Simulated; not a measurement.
# Varying the input for CaO

All trials start from this input:

```yaml
crystal:
  lattice:
    - [0.0, 2.403555696, 2.403555696]
    - [2.403555696, 0.0, 2.403555696]
    - [2.403555696, 2.403555696, 0.0]
  atoms:
    - { symbol: Ca, position: [0.0, 0.0, 0.0] }
    - { symbol: O, position: [0.5, 0.5, 0.5] }
basis:
  ecutwfc: 420
kpoints:
  mp_grid: { grid: [8, 8, 8] }
hamiltonian:
  xc: pbe
scf:
  occupations: { method: gaussian, width: 0.1 }
output:
  forces: true
  stress: true
  eigenvalues: true
```

Command:

```bash
dft run input.yaml --threads 1 --pin off --max-ram 1331MiB --backend cpu --events-out ev --progress --plain --runs-dir out
```

The run converges in 7 SCF iterations on 29 irreducible k-points: pressure 1.61 GPa, gap on the sampled k-points 3.66 eV.

These settings were drawn at random to show what each does; none of the numbers is a converged property of the crystal. Each trial's input is given as a difference from the reference's; energies are extrapolated to zero smearing where there is one, and pressure is positive in compression. Charged cells sit in a uniform background, and their pressures hang on that convention.

Question: Trial 1:

```diff
 crystal:
   lattice:
-    - [0.0, 2.403555696, 2.403555696]
-    - [2.403555696, 0.0, 2.403555696]
-    - [2.403555696, 2.403555696, 0.0]
+    - [0.0, 2.3402096034, 2.3402096034]
+    - [2.3402096034, 0.0, 2.3402096034]
+    - [2.3402096034, 2.3402096034, 0.0]
 basis:
-  ecutwfc: 420
+  ecutwfc: 630
 hamiltonian:
-  xc: pbe
+  xc: pbesol
+  hubbard: { sites: [{ species: O, l: p, u_eff: 8.0 }] }
 scf:
+  n_extra_bands: 0
+  convergence: { dr2_threshold: "1e-9 eV" }
+  max_iter: 62
```

What does the program give?

Answer: The program refuses the input:

```text
Error: inconsistent input (scf.n_extra_bands, scf.occupations.method): n_bands = 8 leaves no empty band above the 8 bands per channel that the deck's 16 electrons occupy, and the occupations search for the Fermi level (a smearing at a finite width, or tetrahedra): a level found among occupied bands alone can fill a metal as an insulator …
```

Next try, with these keys changed back:

```diff
 scf:
-  n_extra_bands: 0
```

The run converges in 8 SCF iterations on 29 irreducible k-points: pressure 4.18 GPa, gap on the sampled k-points 5.86 eV. It warns that the SCF threshold is loose for the stress. Under a U the state reached may not be the lowest.

Question: Trial 2 (one atom moved):

```diff
 crystal:
   atoms:
-    - { symbol: O, position: [0.5, 0.5, 0.5] }
+    - { symbol: O, position: [0.4583949728, 0.5416050272, 0.5416050272] }
 basis:
-  ecutwfc: 420
+  ecutwfc: "15 Ha"
 scf:
+  n_extra_bands: 8
```

What happens?

Answer: The run converges in 6 SCF iterations on 59 irreducible k-points: energy 35.7 meV per atom above the reference, pressure 3.33 GPa, largest force 0.761 eV/Å, gap on the sampled k-points 3.80 eV. It warns that the cutoff lies under the recommended one, 420 eV for these potentials.

Question: Trial 3:

```diff
 kpoints:
-  mp_grid: { grid: [8, 8, 8] }
+  mp_grid: { grid: [2, 2, 6] }
 hamiltonian:
-  xc: pbe
+  xc: lda
+  hubbard: { sites: [{ species: O, l: p, u_eff: 6.3 }], projectors: atomic }
 scf:
+  convergence: { dr2_threshold: "1e-12 eV" }
```

What does the program give?

Answer: The run converges in 10 SCF iterations on 8 irreducible k-points: pressure -8.12 GPa, gap on the sampled k-points 5.11 eV. It warns that the mesh lowers the symmetry.

Question: Trial 4 (one atom moved):

```diff
 crystal:
   atoms:
-    - { symbol: O, position: [0.5, 0.5, 0.5] }
+    - { symbol: O, position: [0.5416050272, 0.4583949728, 0.5416050272] }
 basis:
-  ecutwfc: 420
+  ecutwfc: 370
+  ecutrho_ratio: 5
 hamiltonian:
-  xc: pbe
+  xc: pw92
```

What happens?

Answer: The run converges in 6 SCF iterations on 59 irreducible k-points: pressure -5.32 GPa, largest force 0.668 eV/Å, gap on the sampled k-points 3.63 eV. It warns that the cutoff lies under the recommended one, 420 eV for these potentials.

Question: Trial 5 (volume scaled):

```diff
 crystal:
   lattice:
-    - [0.0, 2.403555696, 2.403555696]
-    - [2.403555696, 0.0, 2.403555696]
-    - [2.403555696, 2.403555696, 0.0]
+    - [0.0, 2.435185056, 2.435185056]
+    - [2.435185056, 0.0, 2.435185056]
+    - [2.435185056, 2.435185056, 0.0]
 basis:
-  ecutwfc: 420
+  ecutrho_ratio: 12
 kpoints:
-  mp_grid: { grid: [8, 8, 8] }
+  mp_grid: { kspacing: 0.59 }
 hamiltonian:
+  pseudopotentials: { kind: nc }
 scf:
+  eigensolver: { kind: davidson, full_accuracy: true }
+  max_iter: 60
 output:
+  dos: { projected: true }
```

What does the program give?

Answer: The run converges in 7 SCF iterations on 8 irreducible k-points: at 1240 eV, the cutoff that these potentials take when none is typed, pressure -2.50 GPa, gap on the sampled k-points 3.65 eV.

Question: Trial 6:

```diff
 kpoints:
-  mp_grid: { grid: [8, 8, 8] }
+  mp_grid: { grid: [4, 5, 3] }
 hamiltonian:
-  xc: pbe
+  xc: pbesol
```

What does the program give?

Answer: The run converges in 7 SCF iterations on 31 irreducible k-points: pressure -2.72 GPa, gap on the sampled k-points 3.88 eV. It warns that the mesh lowers the symmetry.

Question: Trial 7:

```diff
 hamiltonian:
-  xc: pbe
+  xc: pbesol
 scf:
-  occupations: { method: gaussian, width: 0.1 }
+  occupations: { method: cold }
```

What does the program give?

Answer: The run converges in 7 SCF iterations on 29 irreducible k-points: pressure -2.74 GPa, gap on the sampled k-points 3.56 eV.

Question: Trial 8 (volume scaled):

```diff
 crystal:
   lattice:
-    - [0.0, 2.403555696, 2.403555696]
-    - [2.403555696, 0.0, 2.403555696]
-    - [2.403555696, 2.403555696, 0.0]
+    - [0.0, 2.4886386965, 2.4886386965]
+    - [2.4886386965, 0.0, 2.4886386965]
+    - [2.4886386965, 2.4886386965, 0.0]
 scf:
+  max_iter: 30
+  convergence: { dr2_threshold: "1e-7 eV" }
```

What happens?

Answer: The run converges in 6 SCF iterations on 29 irreducible k-points: energy 33.6 meV per atom above the reference, pressure -7.78 GPa, gap on the sampled k-points 3.65 eV. It warns that the SCF threshold is loose for the stress.

Question: Trial 9:

```diff
+total_charge: 1
 kpoints:
-  mp_grid: { grid: [8, 8, 8] }
+  mp_grid: { kspacing: 0.84 }
+md:
+  timestep: 1.0
+  n_steps: 6
+  ensemble: nvt_langevin
+  temperature: 1200
+  initial_velocities: maxwell_boltzmann
+  seed: 24
```

What does the program give?

Answer: The trajectory runs its 6 steps, with temperatures 600, 618, 440, 368, 467, 439, 553 K; at its end: pressure 49.64 GPa (with the neutralising background of the charged cell), largest force 0.549 eV/Å, no gap. It warns that the SCF threshold is loose for the stress.

Question: Trial 10:

```diff
 kpoints:
-  mp_grid: { grid: [8, 8, 8] }
+  mp_grid: { grid: [3, 3, 4] }
 hamiltonian:
+  hubbard: { sites: [{ species: O, l: p, u_eff: 3.8 }] }
+  dispersion: d3bj
```

How does this run end?

Answer: The run converges in 7 SCF iterations on 14 irreducible k-points: pressure -3.17 GPa, gap on the sampled k-points 5.19 eV. It warns that the mesh lowers the symmetry.

Question: Trial 11:

```diff
 basis:
-  ecutwfc: 420
+  ecutwfc: 360
 kpoints:
-  mp_grid: { grid: [8, 8, 8] }
+  mp_grid: { grid: [1, 2, 1] }
 scf:
+  max_iter: 100
```

What does the program give?

Answer: The run converges in 7 SCF iterations on 2 irreducible k-points: energy 1.27 eV per atom above the reference, pressure 12.34 GPa, gap on the sampled k-points 4.26 eV. It warns that the cutoff lies under the recommended one, 420 eV for these potentials; that the mesh lowers the symmetry.

Question: Trial 12:

```diff
 kpoints:
-  mp_grid: { grid: [8, 8, 8] }
+  mp_grid: { grid: [6, 6, 6] }
```

What happens?

Answer: The run converges in 8 SCF iterations on 16 irreducible k-points: energy 0.14 meV per atom above the reference, pressure 1.61 GPa, gap on the sampled k-points 3.65 eV.

Wall time of the runs with 2 atoms in the input, where recorded: LDA+U single point, 1.2 s; PBEsol single point (2 runs), 1.7 to 1.9 s each; PBE single point (6 runs), 0.91 to 6.5 s each; PBE+D3(BJ)+U single point, 2.3 s; LDA single point, 3.2 s; PBEsol+U single point, 4.5 s; PBE dynamics run, 9.9 s. They ran on one thread (processor not recorded). Each time covers all that its run computed. The program was a development build.
